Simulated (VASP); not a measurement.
# TiO2 (Anatase) (I4_1/amd) in VASP: notebook

Runs on TiO2 (Anatase). Level: PBE. Tasks: single point.

All numbers are computed with VASP 6.6.1; they aren't measurements. Logs are shortened: lines on timing, memory, paths and dates and some standing lists are left out, and cuts for length are marked.

### Step 1. Starting point

The structure is tetragonal, space group I4_1/amd (No. 141). Conventional cell: a = 3.784 Å, b = 3.784 Å, c = 9.515 Å, α = 90.00°, β = 90.00°, γ = 90.00°. Around Ti (site symmetry -4m2) lie 6 O at 1.93 to 1.98 Å. O (site symmetry 2mm) has 3 Ti at 1.93 to 1.98 Å as nearest neighbours.

### Step 2. Single point, PBE

Input file INCAR:

```
  ADDGRID = F
  ALGO = Normal
  EDIFF = 1E-7
  ENCUT = 220
  GGA = PE
  ISIF = 2
  ISMEAR = 0
  LASPH = T
  LCHARG = F
  LREAL = F
  LWAVE = F
  NELM = 100
  PREC = Accurate
  SIGMA = 0.05
```

Input file KPOINTS:

```
k-points
0
Gamma
  7 7 7
```

Input file POSCAR:

```
TiO2
1.0
   -1.8921000000      1.8921000000      4.7573000000
    1.8921000000     -1.8921000000      4.7573000000
    1.8921000000      1.8921000000     -4.7573000000
Ti O
2 4
Direct
    0.7500000000      0.2500000000      0.5000000000
    0.0000000000      0.0000000000      0.0000000000
    0.7919000000      0.7919000000      0.0000000000
    0.5419000000      0.0419000000      0.5000000000
    0.9581000000      0.4581000000      0.5000000000
    0.2081000000      0.2081000000      0.0000000000
```

Potentials or basis: VASP PAW PBE potentials, release 64 (Ti, O).

Run with:

```console
cat potpaw_PBE.64/Ti/POTCAR potpaw_PBE.64/O/POTCAR > POTCAR
mpirun -np 1 vasp_std > vasp.out
```

OUTCAR:

```text
EDIFF = 1E-7
   ENCUT = 220
   GGA = PE
   ISIF = 2
   ISMEAR = 0
   LASPH = T
   LREAL = F
   NELM = 100
   PREC = Accurate

 Found     40 irreducible k-points:

 Following reciprocal coordinates:
            Coordinates               Weight
  0.000000  0.000000  0.000000      1.000000
  0.142857  0.000000  0.000000      8.000000
  0.285714  0.000000  0.000000      8.000000
  0.428571 -0.000000  0.000000      8.000000
  0.142857  0.142857  0.000000      8.000000
  0.285714  0.142857  0.000000     16.000000
   k-points           NKPTS =     40   k-points in BZ     NKDIM =     40   number of bands    NBANDS=     20
   number of dos      NEDOS =    301   number of ions     NIONS =      6
   total plane-waves  NPLWV =  21952
   dimension x,y,z NGX =    28 NGY =   28 NGZ =   28
   dimension x,y,z NGXF=    56 NGYF=   56 NGZF=   56
   ions per type =               2   4
   NGX,Y,Z   is equivalent  to a cutoff of   8.53,  8.53,  8.53 a.u.
   NGXF,Y,Z  is equivalent  to a cutoff of  17.06, 17.06, 17.06 a.u.
 SYSTEM =  unknown system
   PREC   = accura    normal or accurate (medium, high low for compatibility)
   ISTART =      0    job   : 0-new  1-cont  2-samecut
   ICHARG =      2    charge: 1-file 2-atom 10-const
   ISPIN  =      1    spin polarized calculation?
   LNONCOLLINEAR =      F non collinear calculations
   LSORBIT =      F    spin-orbit coupling
   LASPH  =      T    aspherical Exc in radial PAW
   ENCUT  =  220.0 eV  16.17 Ry    4.02 a.u.   6.60  6.60  6.60*2*pi/ulx,y,z
   NELM   =    100;   NELMIN=  2; NELMDL= -5     # of ELM steps
   EDIFF  = 0.1E-06   stopping-criterion for ELM
   LREAL  =      F    real-space projection
   EDIFFG = 0.1E-05   stopping-criterion for IOM
   NSW    =      0    number of steps for IOM
   IBRION =     -1    ionic relax: 0-MD 1-quasi-New 2-CG
   NFREE  =      0    steps in history (QN), initial steepest desc. (CG)
   ISIF   =      2    stress and relaxation
   ISYM   =      2    0-nonsym 1-usesym 2-fastsym
   POTIM  = 0.5000    time-step for ionic-motion
   TEBEG  =    0.0;   TEEND  =   0.0 temperature during run
   PSTRESS=    0.0 pullay stress
   NELECT =      32.0000    total number of electrons
   NUPDOWN=      -1.0000    fix difference up-down
   EMIN   =  10.00;   EMAX   =-10.00  energy-range for DOS
   EFERMI =   0.00;   METHOD = LEGACY
   ISMEAR =     0;   SIGMA  =   0.05  broadening in eV -4-tet -1-fermi 0-gaus
   EFERMI_NEDOS =   21; number of points for ismear=-14 and -15
   IALGO  =     38    algorithm
   IMIX   =      4    mixing-type and parameters
     AMIX     =   0.40;   BMIX     =  1.00
     AMIX_MAG =   1.60;   BMIX_MAG =  1.00
  volume/ion in A,a.u.               =      11.35        76.62
  Fermi-wavevector in a.u.,A,eV,Ry     =   1.272590  2.404847 22.034444  1.619486
  Thomas-Fermi vector in A             =   2.405460
   LORBIT       =      0    0 simple, 1 ext, 2 COOP (PROOUT), +10 PAW based schemes
   GGA     = PE    functional components
   LHFCALC =     F    Hartree Fock is set to
   AEXX    =    0.0000 exact exchange contribution
   IVDW    =     0    specifies the selected vdW correction
   LEPSILON=     F    determine dielectric tensor
   LRPA    =     F    only Hartree local field effects (RPA)
 non-spin polarized calculation
 Gauss-broadening in eV      SIGMA  =   0.05
  energy-cutoff  :      220.00
  volume of cell :       68.13
 maximum number of plane-waves:       527
   NGX = 13   NGY = 13   NGZ = 13

 number of electron      31.9999994 magnetization

 Free energy of the ion-electron system (eV)
  ---------------------------------------------------
  ext. energy  EPLUGINS =         0.00000000
  ---------------------------------------------------
  free energy    TOTEN  =       -53.96677364 eV

  energy without entropy =      -53.96677364  energy(sigma->0) =      -53.96677364

 E-fermi :   0.8324     XC(G=0): -10.5381

 val. band max:        0.5955244882   @ k =  -0.4286   0.4286   0.0000
 cond. band min:       2.6542486360   @ k =   0.0000   0.0000   0.0000
 fundamental gap:      2.0587241478
 Fermi energy:         0.8323639668

 k-point     1 :       0.0000    0.0000    0.0000
  band No.  band energies     occupation
      1     -17.8358      2.00000
      2     -16.8899      2.00000
      3     -16.8694      2.00000
      4     -16.4178      2.00000
      5      -3.4690      2.00000
      6      -3.3937      2.00000
      7      -3.3937      2.00000
      8      -2.9525      2.00000
      9      -1.6366      2.00000
     10      -1.6366      2.00000
     11      -1.5575      2.00000
     12      -0.2176      2.00000
     13      -0.1873      2.00000
     14      -0.1873      2.00000
     15       0.1000      2.00000
     16       0.1000      2.00000
     17       2.6542      0.00000
     18       3.3625      0.00000
     19       4.4519      0.00000
     20       4.4529      0.00000

 k-point     2 :       0.1429    0.0000    0.0000
  band No.  band energies     occupation
      1     -17.7392      2.00000
      2     -16.8296      2.00000
      3     -16.8054      2.00000
      4     -16.4069      2.00000
      5      -3.6365      2.00000
      6      -3.4438      2.00000
      7      -3.3151      2.00000
      8      -2.9159      2.00000
      9      -1.6541      2.00000
     10      -1.5566      2.00000
     11      -1.3721      2.00000
     12      -0.6412      2.00000
     13      -0.3125      2.00000
     14      -0.1868      2.00000
     15      -0.1003      2.00000
     16       0.2148      2.00000
     17       3.1241      0.00000
     18       3.4435      0.00000
     19       4.0288      0.00000
     20       4.2388      0.00000

 k-point     3 :       0.2857    0.0000    0.0000
  band No.  band energies     occupation
      1     -17.5252      2.00000
      2     -16.7315      2.00000
      3     -16.7111      2.00000
      4     -16.3950      2.00000
      5      -4.0628      2.00000
      6      -3.3551      2.00000
      7      -3.2725      2.00000
      8      -2.9356      2.00000
      9      -2.1889      2.00000
     10      -1.5813      2.00000
     11      -1.2425      2.00000
     12      -1.1712      2.00000
     13      -0.8991      2.00000
     14      -0.2177      2.00000
     15      -0.1389      2.00000
     16       0.1019      2.00000
     17       3.5486      0.00000
     18       3.8468      0.00000
     19       3.9440      0.00000
     20       4.1200      0.00000

 k-point     4 :       0.4286   -0.0000    0.0000
  band No.  band energies     occupation
      1     -17.3360      2.00000
      2     -16.6598      2.00000
      3     -16.5812      2.00000
      4     -16.4264      2.00000
      5      -4.0281      2.00000
      6      -3.4264      2.00000
      7      -3.2548      2.00000
      8      -3.1416      2.00000
      9      -2.7226      2.00000
     10      -1.5914      2.00000
     11      -1.4048      2.00000
     12      -1.3118      2.00000
     13      -1.2116      2.00000
     14      -0.2914      2.00000
     15      -0.1065      2.00000
     16       0.0511      2.00000
     17       3.7181      0.00000
     18       4.0507      0.00000
     19       4.0658      0.00000
     20       4.1721      0.00000

 k-point     5 :       0.1429    0.1429    0.0000
  band No.  band energies     occupation
      1     -17.6275      2.00000
      2     -16.8165      2.00000
      3     -16.7485      2.00000
      4     -16.4193      2.00000
      5      -3.7091      2.00000
      6      -3.5972      2.00000
      7      -3.3964      2.00000
      8      -2.8671      2.00000
      9      -1.9157      2.00000
     10      -1.4127      2.00000
     11      -1.0927      2.00000
     12      -0.8885      2.00000
     13      -0.7009      2.00000
     14      -0.4907      2.00000
     15      -0.1111      2.00000
     16       0.3631      2.00000
     17       3.4212      0.00000
     18       3.4479      0.00000
     19       3.8625      0.00000
     20       4.1844      0.00000

 k-point     6 :       0.2857    0.1429    0.0000
  band No.  band energies     occupation
      1     -17.3862      2.00000
      2     -16.7400      2.00000
      3     -16.6640      2.00000
      4     -16.4058      2.00000
      5      -4.0749      2.00000
      6      -3.6260      2.00000
      7      -3.2409      2.00000
      8      -2.9243      2.00000
      9      -2.2624      2.00000
     10      -1.9454      2.00000
     11      -1.4889      2.00000
     12      -1.0389      2.00000
     13      -0.8288      2.00000
     14      -0.5585      2.00000
     15      -0.0682      2.00000
     16       0.3248      2.00000
     17       3.4977      0.00000
     18       3.7319      0.00000
     19       3.9750      0.00000
     20       4.1781      0.00000

 [... further k-points ...]

------------------------ aborting loop because EDIFF is reached ----------------------------------------

  FORCE on cell =-STRESS in cart. coord.  units (eV):
  Direction    XX          YY          ZZ          XY          YZ          ZX
  --------------------------------------------------------------------------------------
  -------------------------------------------------------------------------------------
  Total      -57.2422411    -57.2422411    -57.6121165      0.0000000      0.0000000      0.0000000
  in kB    -1346.2276570  -1346.2276570  -1354.9264188      0.0000000      0.0000000      0.0000000
  external PRESSURE =   -1349.1272443 kB  Pullay stress =       0.0000000 kB

 VOLUME and BASIS-vectors are now :
 -----------------------------------------------------------------------------
  energy-cutoff  :      220.00
  volume of cell :       68.13
      direct lattice vectors                 reciprocal lattice vectors
    -1.892100000  1.892100000  4.757300000     0.000000000  0.264256646  0.105101633
     1.892100000 -1.892100000  4.757300000     0.264256646  0.000000000  0.105101633
     1.892100000  1.892100000 -4.757300000     0.264256646  0.264256646  0.000000000

 POSITION                                       TOTAL-FORCE (eV/Angst)
 -----------------------------------------------------------------------------------
      0.00000      1.89210      2.37865         0.000000      0.000000      0.000000
      0.00000      0.00000      0.00000         0.000000      0.000000      0.000000
      0.00000      0.00000      7.53461         0.000000     -0.000000     -0.146403
      0.00000      1.89210      0.39866        -0.000000      0.000000     -0.146403
      0.00000      1.89210      4.35864        -0.000000      0.000000      0.146403
      0.00000      0.00000      1.97999         0.000000     -0.000000      0.146403
 -----------------------------------------------------------------------------------
    total drift:                                0.000000      0.000000     -0.000000

  FREE ENERGIE OF THE ION-ELECTRON SYSTEM (eV)
  ---------------------------------------------------
  free  energy   TOTEN  =       -53.9667736439 eV

  energy  without entropy=      -53.9667736439  energy(sigma->0) =      -53.96677364
```

It took 20 s on 1 thread of Intel Xeon Platinum 8488C (Sapphire Rapids), shared host; peak memory 0.15 GiB.

The run converged, but a check on its numbers failed (symmetry, net force, bounds or a known fault of this set-up), so they aren't taken as properties of the crystal.

Caveat: the cutoff lies under the usual one of these potentials, so the numbers hold a large basis-set error; the pressure on the cell as given is tens of GPa; an odd mesh through Γ misses points on the zone boundary, where band edges often lie.

### Step 3. Single point, PBE

Changes to INCAR since step 2:

```diff
@@ -3,3 +3,3 @@
   EDIFF = 1E-7
-  ENCUT = 220
+  ENCUT = 460
   GGA = PE
@@ -13,2 +13,2 @@
   PREC = Accurate
-  SIGMA = 0.05
+  SIGMA = 0.5
```

Input file KPOINTS:

```
k-points
0
Gamma
  5 5 5
```

POSCAR is that of step 2.

Potentials or basis: VASP PAW PBE potentials, release 64 (Ti, O).

Run with:

```console
cat potpaw_PBE.64/Ti/POTCAR potpaw_PBE.64/O/POTCAR > POTCAR
mpirun -np 1 vasp_std > vasp.out
```

Wall time 32 s (1 thread of Intel Xeon Platinum 8488C (Sapphire Rapids), shared host); peak memory 0.24 GiB.

The run converged, but some of its settings lie outside the range that counts as converged, so its numbers aren't taken as properties of the crystal.

What came out:

| Item | Value |
| --- | --- |
| Free energy | -52.9275 eV |
| Pressure | 7.6 GPa |
| Largest force | 0.163 eV/Å |
| Band gap on the k mesh | 1.95 eV, indirect (least direct gap 2.28 eV) |

Caveat: the k mesh is coarse (spacing up to 0.47 Å⁻¹), so the values aren't converged; the cutoff is under 1.25 times the usual one of these potentials, so pressure, stress and relaxed cells hold a basis-set (Pulay) error; an odd mesh through Γ misses points on the zone boundary, where band edges often lie.

### Step 4. Single point, PBE

Changes to INCAR since step 3:

```diff
@@ -13,2 +13,2 @@
   PREC = Accurate
-  SIGMA = 0.5
+  SIGMA = 0.1
```

KPOINTS is that of step 3.

POSCAR is that of step 3.

Run with:

```console
cat potpaw_PBE.64/Ti/POTCAR potpaw_PBE.64/O/POTCAR > POTCAR
mpirun -np 1 vasp_std > vasp.out
```

Wall time 32 s (1 thread of Intel Xeon Platinum 8488C (Sapphire Rapids), shared host); peak memory 0.24 GiB.

These settings aren't checked as converged: the numbers below hold their error.

Results:

* Free energy: -52.9274 eV
* Pressure: 7.6 GPa
* Largest force: 0.163 eV/Å
* Band gap on the k mesh: 1.95 eV, indirect (least direct gap 2.27 eV)

Caveat: the k mesh is coarse (spacing up to 0.47 Å⁻¹), so the values aren't converged; the cutoff is under 1.25 times the usual one of these potentials, so pressure, stress and relaxed cells hold a basis-set (Pulay) error; an odd mesh through Γ misses points on the zone boundary, where band edges often lie.

### Step 5. Single point, PBE

Changes to INCAR since step 4:

```diff
@@ -12,3 +12,3 @@
   NELM = 100
-  PREC = Accurate
-  SIGMA = 0.1
+  PREC = Low
+  SIGMA = 0.05
```

KPOINTS is that of step 4.

POSCAR is that of step 4.

Run with:

```console
cat potpaw_PBE.64/Ti/POTCAR potpaw_PBE.64/O/POTCAR > POTCAR
mpirun -np 1 vasp_std > vasp.out
```

It took 16 s on 1 thread of Intel Xeon Platinum 8488C (Sapphire Rapids), shared host; peak memory 0.13 GiB.

The run converged, but some of its settings lie outside the range that counts as converged, so its numbers aren't taken as properties of the crystal.

Results:

- Free energy: -52.9382 eV
- Pressure: 7.7 GPa
- Largest force: 0.176 eV/Å
- Band gap on the k mesh: 1.95 eV, indirect (least direct gap 2.27 eV)

Caveat: the k mesh is coarse (spacing up to 0.47 Å⁻¹), so the values aren't converged; the cutoff is under 1.25 times the usual one of these potentials, so pressure, stress and relaxed cells hold a basis-set (Pulay) error; an odd mesh through Γ misses points on the zone boundary, where band edges often lie.

### Step 6. The reference run

An earlier run on the cell as given: functional PBEsol; potentials or basis VASP PAW PBE potentials, release 64 (Ti_sv, O); cutoff 520 eV; k mesh 10 × 10 × 10; occupations fermi-dirac, width 0.05 eV; no spin polarisation.

- Pressure: -0.4 GPa
- Largest force: 0.012 eV/Å
- Band gap on the k mesh: 2.06 eV, indirect (least direct gap 2.40 eV)
